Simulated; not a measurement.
The system is ZrTiN2.

```
Zr Ti N
1.0
     1.57391    0.90870    5.11815
    -1.57391    0.90870    5.11815
     0.00000   -1.81740    5.11815
Zr Ti N
1 1 2
Direct
  0.50000 0.50000 0.50000
  0.00000 0.00000 0.00000
  0.25633 0.25633 0.25633
  0.74367 0.74367 0.74367
```

The cell comes from a database or a generator and needn't be the stable form of this composition.

- Program: an electronic-structure code
- Task: relaxation of cell and atoms
- Functional: PBE0
- Potentials or basis: built-in PAW
- Cutoff: 420 eV (not typed: the program's choice for these potentials)
- k mesh: 6 × 6 × 6
- Occupations: fermi-dirac, width 0.05 eV
- Spin: no spin polarisation

At the start: volume 10.98 Å³/atom.

Problem. How do energy, volume and symmetry change on relaxing?

Solution. It ends after 9 steps and the volume is 10.59 Å³/atom (-3.6 %); space group R-3m (No. 166, to 0.05 Å).

Step by step:
```
step  energy change (eV)  largest force (eV/Å)  volume (Å³)
   1              0.0000                0.2263        43.92
   2             -0.0466                0.2370        41.83
   3             -0.0547                0.0287        42.43
   4             -0.0549                0.0131        42.38
   5             -0.0549                0.0024        42.36
   6             -0.0549                0.0001        42.37
   7             -0.0520                0.0004        42.37
   8             -0.0520                0.0000        42.35
   9             -0.0520                0.0000        42.35
```

Final structure:
```
Zr Ti N
1.0
     1.55568    0.89817    5.05173
    -1.55568    0.89817    5.05173
     0.00000   -1.79635    5.05173
Zr Ti N
1 1 2
Direct
  0.50000 0.50000 0.50000
  0.00000 0.00000 0.00000
  0.25578 0.25578 0.25578
  0.74422 0.74422 0.74422
```

Caveat: the k mesh is coarse (spacing up to 0.39 Å⁻¹), so the values aren't converged, least of all with exact exchange; the plane-wave basis is chosen anew once the cell has moved, so the energies of steps on either side of that aren't comparable; the pressure holds a Pulay correction of +0.4 GPa for the finite cutoff; the PAW data sets come from PBE, with cores solved anew for the run's functional, which leaves a small shift of forces and pressure.

The PBE0 cell relaxation behind this (4 atoms in its input) took 8 min of wall time on one NVIDIA H100 GPU, with 2 threads of AMD EPYC 7R13 (Zen 3). The host was shared, so the time is rough. The program was a development build.
